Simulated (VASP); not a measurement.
Crystal: MnZn.

```
Zn Mn
1.0
     2.64149    0.00000    0.00000
    -1.32075    2.28760    0.00000
     0.00000    0.00000    4.40095
Zn Mn
1 1
Cartesian
  0.0000 1.5251 0.0000
  1.3207 0.7625 2.2005
```

The cell comes from a database or a generator and needn't be the stable form of this composition.

```yaml
Program: VASP 6.6.1
Task: relaxation of cell and atoms
Functional: r2SCAN
Potentials_or_basis: VASP PAW PBE potentials, release 64 (Zn, Mn_pv)
Cutoff: 600 eV
k_mesh: 8 × 8 × 5
Occupations: methfessel-paxton, width 0.1 eV
Spin: collinear spin, ferromagnetic start
Starting_moments: "[0.0, 4.0] μB"
```

At the start: pressure 10.1 GPa; volume 13.30 Å³/atom.

Question: Where does the relaxation end?

Answer: Over 12 steps the energy falls by 50.3 meV/atom and the volume is 14.54 Å³/atom (+9.4 %); space group P-6m2 (No. 187, to 0.05 Å); moment 3.65 μB per cell.

Step by step:
| step | energy change (eV) | largest force (eV/Å) | pressure (GPa) | volume (Å³) |
| --- | --- | --- | --- | --- |
| 1 | 0.0000 | 0.0000 | 10.11 | 26.59 |
| 2 | -0.0853 | 0.0000 | -3.01 | 29.94 |
| 3 | -0.0907 | 0.0000 | -0.84 | 29.20 |
| 4 | -0.0907 | 0.0000 | -1.06 | 29.27 |
| 5 | -0.0996 | 0.0000 | -0.28 | 29.07 |
| 6 | -0.1004 | 0.0000 | 0.08 | 29.01 |
| 7 | -0.1005 | 0.0000 | 0.21 | 28.98 |
| 8 | -0.1005 | 0.0000 | 0.25 | 28.98 |
| 9 | -0.1005 | 0.0000 | 0.00 | 29.07 |
| 10 | -0.1005 | 0.0000 | -0.04 | 29.08 |
| 11 | -0.1005 | 0.0000 | -0.02 | 29.09 |
| 12 | -0.1005 | 0.0000 | -0.01 | 29.09 |

Final structure:
```
CELL_PARAMETERS angstrom
2.78345 0.00000 0.00000
-1.39173 2.41054 0.00000
0.00000 0.00000 4.33543
ATOMIC_POSITIONS crystal
Zn 0.33333 0.66667 0.00000
Mn 0.66667 0.33333 0.50000
```

Caveat: the PAW data sets were made with another functional, which shifts forces and pressure a little.

The r2SCAN cell relaxation behind this (2 atoms in its input) took 11 min of wall time on one MPI rank of Intel Xeon Platinum 8488C (Sapphire Rapids). Launch command: `mpirun -np 1 vasp_std > vasp.out`. The host was shared with other jobs, which can slow a run.
